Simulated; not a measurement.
Input and command of a calculation (plane waves; scalar-relativistic PAW potentials unless the input names others):

```yaml
crystal:
  lattice:
    - [3.2843671164, 0.0, 0.0]
    - [0.0, 34.8747471215, 0.0]
    - [0.0, 0.0, 4.4369101505]
  atoms:
    - { symbol: P, position: [0.0430589368, 0.973742746, 0.6051583395] }
    - { symbol: P, position: [0.0, 0.0303123761, 0.4173798676] }
    - { symbol: P, position: [0.5, 0.0303123761, 0.0826201324] }
    - { symbol: P, position: [0.5, 0.9696876239, 0.9173798676] }
basis:
  ecutwfc: 420
kpoints:
  mp_grid: { grid: [8, 1, 6] }
hamiltonian:
  xc: PBE-sol
scf:
  occupations: { method: gaussian, width: 0.05 }
  max_iter: 100
output:
  forces: true
  eigenvalues: true
  stress: true
```

```bash
dft run input.yaml --threads 2 --pin off --max-ram 5120MiB --backend cpu --events-out ev --progress --plain --runs-dir out
```

Question: What will the program do with this input?

Answer: The program refuses it, because of an unknown functional (hamiltonian.xc: "pbesol" → "PBE-sol"; the functional meant is spelt pbesol). With the sound run's settings it is accepted.

Abridged log:
```
Error: YAML parse error: error: line 16 column 7: hamiltonian.xc: unknown variant `PBE-sol`, expected one of `lda`, `lda-pw`, `pw92`, `pbe`, `pbesol`, `rpbe`, `revpbe`, `blyp`, `pbe0`, `revpbe0`, `b3lyp`, `b3lyp5`, `hse06`, `wpbeh`, `hiss`, `lc_wpbe`, `cam_b3lyp`, `hf`, `r2scan`, `r2scanh`, `r2scan0`, `r2scan50`
  --> <input>:16:7
   |
14 |   mp_grid: { grid: [8, 1, 6] }
15 | hamiltonian:
16 |   xc: PBE-sol
   |       ^ hamiltonian.xc: unknown variant `PBE-sol`, expected one of `lda`, `lda-pw`, `pw92`, `pbe`, `pbesol`, `rpbe`, `revpbe`, `blyp`, `pbe0`, `revpbe0`, `b3lyp`, `b3lyp5`, `hse06`, `wpbeh`, `hiss`, `lc_wpbe`, `cam_b3lyp`, `hf`, `r2scan`, `r2scanh`, `r2scan0`, `r2scan50`
17 | scf:
18 |   occupations: { method: gaussian, width: 0.05 }
   |
```